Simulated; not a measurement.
# CdTe: do energies and stresses tell the same story?

Theory: DFT PBE, scalar-relativistic, plane waves, PAW.

Cutoff 420 eV; k points 9×9×4 on the computed 4-atom cell (Γ-centred); Gaussian smearing, width 0.02 eV; no spin polarisation.

Relaxed cell: P6_3mc, a = 4.676 Å, b = 4.676 Å, c = 7.668 Å, α = 90.00°, β = 90.00°, γ = 120.00°, 4 atoms in the primitive cell. This wurtzite form isn't the usual stable structure of the compound.

Energies at zero smearing and pressures from the stress tensor, at volumes with shape and atoms relaxed:
| V (Å³/atom) | E − E(first) (meV/atom) | P (GPa) |
| --- | --- | --- |
| 31.937 | 0.00 | 6.01 |
| 33.026 | -34.09 | 4.08 |
| 34.115 | -56.20 | 2.47 |
| 35.204 | -68.28 | 1.12 |
| 36.292 | -71.88 | -0.02 |
| 37.381 | -68.38 | -0.98 |
| 38.470 | -58.88 | -1.79 |
| 39.922 | -38.55 | -2.67 |

Problem. Check P = −dE/dV between neighbouring volumes, and get the bulk modulus from the pressures alone.

Solution. With 1 eV/Å³ = 160.2 GPa:
| middle V (Å³/atom) | −ΔE/ΔV (GPa) | mean P (GPa) |
| --- | --- | --- |
| 32.482 | 5.017 | 5.045 |
| 33.570 | 3.254 | 3.279 |
| 34.659 | 1.777 | 1.796 |
| 35.748 | 0.531 | 0.547 |
| 36.837 | -0.516 | -0.503 |
| 37.926 | -1.397 | -1.386 |
| 39.196 | -2.243 | -2.228 |

The two differ by 0.03 GPa at most. The mean of two end pressures misses the average over a step by about ΔV² P″/12, up to 0.03 GPa here; with that taken off 0.00 GPa remains. Around V = 36.292 Å³/atom, the two neighbours give B = −V ΔP/ΔV = 36.292 × 2.10 / 2.178 = 35.0 GPa, against B0 = 34.9 GPa from the Birch–Murnaghan fit of the energies.

Wall times with 4 atoms in the input, where recorded: PBE cell relaxation, 25 s on 4 threads of Arm Neoverse V2; PBE fixed-volume relaxation (7 runs), 31 to 48 s each on one thread of AMD EPYC 7R32 (Zen 2); PBE single point, 2 min on one thread of AMD EPYC 7R32 (Zen 2). The times give a sense of scale, and aren't a controlled comparison. The hosts were shared, so the times are rough. The program was a development build.
